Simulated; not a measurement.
Here is a calculation.

Contents of input.yaml:

```yaml
crystal:
  lattice:
    - [3.377, 0.0, 0.0]
    - [-1.6885, 2.9245677886, 0.0]
    - [0.0, 0.0, 5.817]
  atoms:
    - { symbol: Al, position: [0.6666666667, 0.3333333333, 0.6227] }
    - { symbol: Al, position: [0.3333333333, 0.6666666667, 0.3773] }
    - { symbol: Mg, position: [0.0, 0.0, 0.0] }
    - { symbol: C, position: [0.6666666667, 0.3333333333, 0.2654] }
    - { symbol: C, position: [0.3333333333, 0.6666666667, 0.7346] }
hamiltonian:
  xc: revpbe
  pseudopotentials: { kind: paw }
kpoints:
  mp_grid: { grid: [9, 9, 5] }
scf:
  occupations: { method: fermi_dirac, width: 0.05 }
output:
  forces: true
  stress: true
  eigenvalues: true
relax:
  f_tol: 0.01
  max_steps: 40
  cell: { stress_tol: 0.05 }
```

Potentials or basis: built-in PAW.

Command:

```sh
$ dft run input.yaml --threads 2 --pin off --max-ram 5632MiB --backend cpu --events-out ev --progress --plain --runs-dir out
```

(1) Predict the relaxed cell.

(2) What does it give for the band gap on the k mesh?

Results:

(1) a = 3.408 Å, b = 3.408 Å, c = 5.870 Å, α = 90.00°, β = 90.00°, γ = 120.00°.

(2) 1.81 eV, indirect (least direct gap 2.99 eV).

Caveat: odd divisions of the mesh miss points on the zone boundary, where band edges often lie, so the gap on the mesh can be too wide; the plane-wave basis is chosen anew once the cell has moved, so the energies of steps on either side of that aren't comparable.

Cost: the revPBE cell relaxation behind this (5 atoms in its input) needed 16 s of wall time on 2 threads of Intel Xeon Platinum 8259CL (Skylake/Cascade Lake), with a peak memory of 0.42 GiB. The host was shared with other jobs. The program was a development build.
